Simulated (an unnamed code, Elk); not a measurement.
Do Elk and the unnamed code agree on ZnO (P6_3mc)?

```
CELL_PARAMETERS angstrom
3.24931 0.00000 0.00000
-1.62465 2.81398 0.00000
0.00000 0.00000 5.20571
ATOMIC_POSITIONS crystal
Zn 0.33333 0.66667 0.50000
Zn 0.66667 0.33333 0.00000
O 0.66667 0.33333 0.37901
O 0.33333 0.66667 0.87901
```

Cell and positions are as listed in the database, not relaxed. Both programs use LDA, scalar-relativistic bands, a 8×8×4 mesh for the density and a 10×10×6 mesh for the levels. Elk 11.2.3 with local patches: APW+lo, RKmax 7.5, extra and conduction local orbitals on the fine mesh. The unnamed code: LAPW with a basis error target of 1 meV/atom.

Task: Elk gives a gap of 0.739 eV and a least direct gap of 0.739 eV on the mesh. What does the unnamed code give?

Result: 0.746 and 0.746 eV: differences of 7 and 7 meV.

Task: How do the interband spectra along x compare, as means of ε₂ over windows of 3 eV (independent particles; Gaussian lines of σ = 0.15 eV in the unnamed code, Lorentzian lines of half width 0.11 eV in Elk)?

Result: 

```tsv
window (eV)	Elk	unnamed code	unnamed code/Elk
3 to 6	1.61	1.61	1.00
6 to 9	2.48	2.49	1.00
9 to 12	3.99	4.10	1.03
12 to 15	3.10	3.16	1.02
15 to 18	1.14	1.11	0.97
```

Lorentzian tails move some weight between windows, most of all next to a gap or a strong peak.

Task: How do the band masses at Γ compare (mₑ, negative for holes; Cartesian directions; Elk from fits to levels on short lines; the unnamed code from band slopes)?

Result: 

```tsv
side	direction	branch from the edge	Elk	unnamed code
valence	x	2	-0.148	-0.149
valence	x	1	-2.66	-2.63
conduction	x	1	0.135	0.136
valence	z	3	-0.149	-0.15
valence	z	2	-2.84	-2.83
valence	z	1	-2.84	-2.83
conduction	z	1	0.137	0.138
valence	x+y	2	-0.148	-0.149
valence	x+y	1	-2.66	-2.63
conduction	x+y	1	0.135	0.136
valence	x+y+z	3	-0.399	-0.4
valence	x+y+z	2	-0.218	-0.219
valence	x+y+z	1	-2.72	-2.69
conduction	x+y+z	1	0.136	0.137
```

Keep in mind: semilocal gaps are low, and what follows the gap (onsets, screening, light masses) shifts with it; filled d bands lie too high at this level, so their transitions start too early; without spin-orbit coupling, bands that meet at the valence top are not the light and heavy holes of experiment.

Time and hardware: inputs of 4 atoms, wall time on Arm Neoverse V1 or Intel Xeon 6975P-C (Granite Rapids). LDA band structure in the unnamed code, 2.3 min on one thread. Time covers all that its run computed. The hosts were shared with other jobs. The unnamed code was a development build.
